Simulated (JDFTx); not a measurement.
Runs of JDFTx 1.7.0 (patched build) on Li2S. The structure is cubic, space group Fm-3m (No. 225). Conventional cell: a = 5.689 Å, b = 5.689 Å, c = 5.689 Å, α = 90.00°, β = 90.00°, γ = 90.00°. S (site symmetry m-3m) has 8 Li at 2.46 Å as nearest neighbours. Li (site symmetry -43m) has 4 S at 2.46 Å as nearest neighbours. 

| task | level | potentials or basis | cell | local potential set to -Z/r beyond | further solve for the empty bands | pseudo rcut | gap on the mesh (eV) | pressure (GPa) | relaxed volume (Å³/atom) |
| --- | --- | --- | --- | --- | --- | --- | --- | --- | --- |
| relaxation of cell and atoms | PBE+D3(BJ) | PseudoDojo-SR-PBE-0.5-standard with smoothed tails | relaxed | 6 bohr | no | 6 | 3.34 | 0.0 | (a) |
| single point | PBE | PseudoDojo-SR-PBE-0.5-standard | as given | - | yes | - | 3.39 | (c) | - |
| relaxation of cell and atoms | PBEsol+D3(BJ) | PseudoDojo-SR-PBEsol-0.4.1-standard with smoothed tails | relaxed | 6 bohr | no | 6 | (b) | 0.0 | 14.21 |
| relaxation of cell and atoms | BLYP | PseudoDojo-SR-PBE-0.5-standard with smoothed tails | relaxed | 6 bohr | no | 6 | 3.64 | 0.0 | 15.99 |

Alike in all rows: no spin polarisation; k mesh 8 × 8 × 8; cutoff (eV) 1007; smearing fermi-dirac 0.05 eV.

Problem. Estimate the missing entries.

Solution. (a) 14.40; (b) 3.16; (c) 0.4.

Caveats: the plane waves are those of the starting cell, so after so large a change of volume the result is rough (some runs); the potentials were made for another functional, which shifts forces and pressure (some runs).

A k mesh can miss the band edges.

Not every run made on this cell is shown here.

Wall time of the runs with 3 atoms in the input: PBE single point, 66 s; BLYP cell relaxation, 3.3 min; PBE+D3(BJ) cell relaxation, 4 min; PBEsol+D3(BJ) cell relaxation, 4.3 min. They ran on one thread of Arm Neoverse V2. Launch command: `jdftx -c 1 -i Li2S.in -o Li2S.out`. Each time covers all that its run computed. The hosts were shared, so the times are rough.
